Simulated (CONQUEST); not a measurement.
GaP:

```xyz
8
Lattice="3.8417 0.0000 0.0000 0.0000 6.3329 0.0000 0.0000 0.0000 6.6541" Properties=species:S:1:pos:R:3 pbc="T T T"
Ga    0.0000    0.0003    4.4360
Ga    1.9209    0.0003    1.1090
Ga    0.0000    3.1668    2.2180
Ga    1.9209    3.1668    5.5450
P     0.0000    2.3682    4.4360
P     1.9209    2.3682    1.1090
P     0.0000    5.5346    2.2180
P     1.9209    5.5346    5.5450
```

Measurements of this composition are mostly on another form, of space group No. 216.

```yaml
Program: CONQUEST 1.3
Task: single point
Functional: PBE
Potentials_or_basis: PseudoDojo NC PBE, SZ, grid cutoff 120 Ha
k_mesh: 7 × 4 × 4
Occupations: fermi-dirac, width 0.05 eV
Spin: no spin polarisation
```

On this cell: pressure 9.0 GPa; largest force 0.047 eV/Å; band gap on the k mesh 2.11 eV.

The same run follows on a disturbed copy (atoms moved at random, drawn with an rms of 0.05 Å):

```
Ga P
1.0
     3.84172    0.00000    0.00000
     0.00000    6.33293    0.00000
     0.00000    0.00000    6.65405
Ga P
4 4
Direct
  0.01186 0.00722 0.67284
  0.51186 0.00722 0.17284
  0.49752 0.49551 0.83829
  0.99752 0.49551 0.33829
  0.49664 0.37193 0.16984
  0.99664 0.37193 0.66984
  0.49564 0.87401 0.83560
  0.99564 0.87401 0.33560
```

What changes?

The energy moves by +16.0 meV/atom; pressure 9.1 GPa; largest force 1.294 eV/Å; band gap on the k mesh 1.92 eV.

Forces on the atoms (eV/Å):
```
Ga  -0.832 -0.917 -0.375
Ga  -0.832 -0.917 -0.375
Ga  -0.057  0.582 -0.178
Ga  -0.057  0.582 -0.178
P    0.051  0.498  0.168
P    0.051  0.498  0.168
P    0.845 -0.161  0.392
P    0.845 -0.161  0.392
```

Stress tensor (GPa, compression positive):
```
 9.20 -1.25  1.28
-1.25  9.87 -0.76
 1.28 -0.76  8.36
```

Caveats: the atomic basis is small; an odd mesh through Γ misses points on the zone boundary, where band edges often lie; the basis of atomic orbitals isn't converged, which shifts pressures, moduli and gaps.

Run times: of two timed runs behind this (PBE single point), the shorter needed 13 s of wall time and the longer 14 s, on one thread of AMD EPYC 9R45 (Zen 5). Launch command: `Conquest`. The hosts were shared, so the times are rough.
